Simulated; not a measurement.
# NbH₂: phonon entropy against temperature

Harmonic vibrational free energy, entropy and heat capacity at constant volume, per atom, from the force constants of a q mesh, imaginary modes left out; plane waves with PAW datasets, Gamma-centred k mesh. The results are calculated, by an electronic-structure code.

Structure of every row (space group Fm-3m, No. 225):
```
CELL_PARAMETERS angstrom
0.00000 2.28140 2.28140
2.28140 0.00000 2.28140
2.28140 2.28140 0.00000
ATOMIC_POSITIONS crystal
Nb 0.00000 0.00000 0.00000
H 0.25000 0.25000 0.25000
H 0.75000 0.75000 0.75000
```

Settings of every row: functional PBE; dispersion none; spin none; wave cutoff 420 eV; k mesh 16x16x16; occupations fermi dirac; smearing width 0.15 eV; pressure 0 GPa; phonon method linear response; q mesh 4x4x4.

Limits: metal sensitive to the k mesh.

| row | temperature (K) | phonon entropy (kB/atom) | phonon free energy (meV/atom) | phonon heat capacity (kB/atom) |
| --- | --- | --- | --- | --- |
| 1 | 200 | 0.987 | 152.9 | 0.926 |
| 2 | 300 | 1.403 | 142.6 | 1.158 |
| 3 | 400 | 1.778 | 128.9 | 1.472 |
| 4 | 500 | 2.139 | 112 | 1.772 |
| 5 | 600 | 2.485 | 92 | 2.018 |
| 6 | 700 | 2.811 | 69.2 | 2.209 |
| 7 | 800 | ? | ? | ? |
| 8 | 900 | 3.4 | 15.5 | 2.467 |
| 9 | 1000 | 3.665 | -14.9 | 2.554 |

Question: what phonon entropy should row 7 give?

Worked fit of phonon entropy. Entropy rises as the heat capacity times the change of ln T, so take t = ln(T / 300 K). The shown rows have t = -0.4055, 0, 0.2877, 0.5108, 0.6931, 0.8473, 1.0986, 1.204. Least squares give phonon entropy = 1.3852 + 1.19634 × t + 0.57731 × t² kB/atom; a straight line predicts inner rows, each left out in turn, worse (root mean square 0.14 against 0.012 kB/atom). The rows lie off it by -0.008, 0.018, 0.001, -0.008, -0.007, -0.002, 0.004, 0.003 (root mean square 0.0081 kB/atom). The slope at t = 0, 1.2 kB/atom, estimates the heat capacity at 300 K. The withheld row has t = 0.9808, so the fit gives 1.3852 + 1.19634 × (0.9808) + 0.57731 × (0.9808)² = 3.114 kB/atom.

The calculation gave 3.116 kB/atom. The fit lies 0.002 kB/atom (0.075 % of the column's range) below it; its largest miss of a shown row is 0.018 kB/atom.

The other values of row 7: phonon free energy 43.6 meV/atom; phonon heat capacity 2.355 kB/atom.

The PBE phonon run behind this took 6.4 min of wall time on 2 threads (processor not recorded). The program was a development build.
